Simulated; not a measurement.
Crystal: SnSb (Stistaite).

```
Sb Sn
1.0
     2.15341    1.24327    3.57375
    -2.15341    1.24327    3.57375
     0.00000   -2.48655    3.57375
Sb Sn
1 1
Direct
  0.50000 0.50000 0.50000
  0.00000 0.00000 0.00000
```

Base run:

* Program: an electronic-structure code
* Functional: PBE
* Potentials or basis: built-in PAW
* Cutoff: 420 eV (not typed: the program's choice for these potentials)
* k mesh: 8 × 8 × 8
* Occupations: fermi-dirac, width 0.05 eV
* Spin: no spin polarisation

Its results: band gap on the k mesh none (metal or under the smearing width); pressure 1.8 GPa.

Question: The run is repeated on the same cell with these changes: functional from PBE to RPBE. What comes out?

Answer: Band gap on the k mesh none (metal or under the smearing width); pressure 3.2 GPa.

RPBE binds less tightly than PBE, so the same cell stands under more pressure.

Caveats: the PAW data sets come from PBE, with cores solved anew for the run's functional, which leaves a small shift of forces and pressure (some runs).

Time and hardware: of two timed runs behind this (inputs of 2 atoms), the shorter took 2.5 s of wall time and the longer 4.8 s, on one thread of Arm Neoverse V1 or Intel Xeon at 2.3 GHz. Among them: PBE single point, 2.5 s. The hosts were shared, so the times are rough. The program was a development build.
